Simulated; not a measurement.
A plane-wave DFT run (scalar-relativistic PAW potentials unless the input names others): input and command.

```yaml
crystal:
  lattice:
    - [3.3263678567, 0.0, 0.0]
    - [0.0, 3.3263678567, 0.0]
    - [0.0, 0.0, 4.3921014138]
  atoms:
    - { symbol: Li, position: [0.5, 0.5, 0.5231492833] }
    - { symbol: Bi, position: [0.0, 0.0, -0.0231492833] }
basis:
  ecutwfc: 30
kpoints:
  mp_grid: { grid: [12, 12, 8] }
hamiltonian:
  xc: pbe
scf:
  occupations: { method: gaussian, width: 0.1 }
  max_iter: 100
output:
  forces: true
  eigenvalues: true
  stress: true
```

```bash
dft run input.yaml --threads 1 --pin off --max-ram 1331MiB --backend cpu --events-out ev --progress --plain --runs-dir out
```

Abridged log:
```
Basis set: ecut = 30 eV, 19 PW (Γ), exchange–correlation on 16×16×16 points (8 copies of the dense FFT grid, shifted against one another)
Bands: 12, of which v1, the nominal top of the filled ones, is band 9 counted from 1 (8 counted from 0)
Symmetry: 8 space group operations
k-points: 140 of 1152 (time reversal used)
SCF iter   1: F=—  HF=-12256.377510 eV  |F-HF|=—  |Δ(HF+E_count)|=         —  Δρ=8.66e-1  dr2=5.64e2  ethr=1.77e-3  ⟨swp⟩=1.0  Hψ=2509  notcnv=0
SCF iter   2: F=—  HF=-11924.792519 eV  |F-HF|=—  |Δ(HF+E_count)|=    3.32e2  Δρ=1.55e-1  dr2=2.95e1  ethr=1.77e-3  ⟨swp⟩=1.1  Hψ=2678  notcnv=0
SCF iter   3: F=—  HF=-11907.659920 eV  |F-HF|=—  |Δ(HF+E_count)|=    1.71e1  Δρ=4.72e-2  dr2=3.18e0  ethr=1.77e-3  ⟨swp⟩=1.0  Hψ=2548  notcnv=0
SCF iter   4: F=—  HF=-11905.318897 eV  |F-HF|=—  |Δ(HF+E_count)|=    2.34e0  Δρ=5.66e-3  dr2=2.54e-2  ethr=1.77e-3  ⟨swp⟩=1.1  Hψ=2552  notcnv=0
SCF iter   5: F=—  HF=-11905.308116 eV  |F-HF|=—  |Δ(HF+E_count)|=   1.08e-2  Δρ=9.92e-4  dr2=9.55e-4  ethr=1.41e-4  ⟨swp⟩=1.0  Hψ=2494  notcnv=0
SCF iter   6: F=—  HF=-11905.307713 eV  |F-HF|=—  |Δ(HF+E_count)|=   4.03e-4  Δρ=1.56e-4  dr2=3.28e-5  ethr=5.31e-6  ⟨swp⟩=1.4  Hψ=1798  notcnv=0
SCF iter   7: F=—  HF=-11905.299115 eV  |F-HF|=—  |Δ(HF+E_count)|=   8.60e-3  Δρ=1.04e-4  dr2=1.48e-5  ethr=1.82e-7  ⟨swp⟩=2.1  Hψ=2379  notcnv=0
SCF iter   8: F=—  HF=-11905.299110 eV  |F-HF|=—  |Δ(HF+E_count)|=   5.36e-6  Δρ=4.23e-5  dr2=1.13e-6  ethr=8.24e-8  ⟨swp⟩=1.9  Hψ=2131  notcnv=0
SCF iter   9: F=—  HF=-11905.299109 eV  |F-HF|=—  |Δ(HF+E_count)|=   3.37e-7  Δρ=1.18e-5  dr2=1.17e-7  ethr=5.56e-10  ⟨swp⟩=2.9  Hψ=4129  notcnv=0
SCF iter  10: F=-11905.299109 eV  HF=-11905.299109 eV  |F-HF|=3.05e-9  |Δ(HF+E_count)|=   3.57e-8  Δρ=2.18e-6  dr2=4.81e-9  ethr=5.56e-10  ⟨swp⟩=2.8  Hψ=3776  notcnv=0
SCF 1 converged in 10 iterations: F = -11905.299109 eV  dr2 = 4.81e-9
SCF converged after 10 iterations
Free energy (F): -11905.299109 eV
Harris-Foulkes:  -11905.299109 eV  (|F-HF|=3.05e-9)
Internal energy: -11905.289420 eV  (E = F + TS)
E sigma→0 (E₀):  -11905.294264 eV
Entropy (-TS):   -0.009690 eV (-4.845 meV/atom)
Fermi energy:    18.539849 eV
--- Forces (eV/Å), atoms counted from 1 ---
  atom   1  Li     0.00000000     0.00000000    -0.29497483
  atom   2  Bi     0.00000000     0.00000000     0.29540341
--- Stress (GPa, compression-positive) ---
     -850.414258       0.000000       0.000000
        0.000000    -850.414258       0.000000
        0.000000       0.000000    -877.895136
  P = ⅓ Tr σ = -859.5746 GPa (-8595.746 kbar)
```

Question: What should be changed?

Answer: The fault is a cutoff far too low (basis.ecutwfc: 420 → 30, the first being the value of the sound run). Setting it back cures it. The log, from which this was withheld above, says: «Warning: basis.ecutwfc = 30 eV is below the records' recommended 420 eV, and the density's cutoff is lower with it unless basis.ecutrho_ratio is high enough to keep the records' density cutoff: compare with a run at a higher cutoff» The run converged all the same, with an energy at zero smearing 348.3 eV/atom above the reference's, pressure -859.57 GPa, largest force 0.295 eV/Å, no gap on the mesh, so convergence alone doesn't show that an input is right. A reference run from the same start on usual settings converged with pressure 0.34 GPa, largest force 0.282 eV/Å, no gap on the mesh.

Run times: of two timed runs behind this (inputs of 2 atoms), the shorter took 2.6 s of wall time and the longer 21 s, on one thread (processor not recorded). Among them: PBE single point, 21 s. The program was a development build.
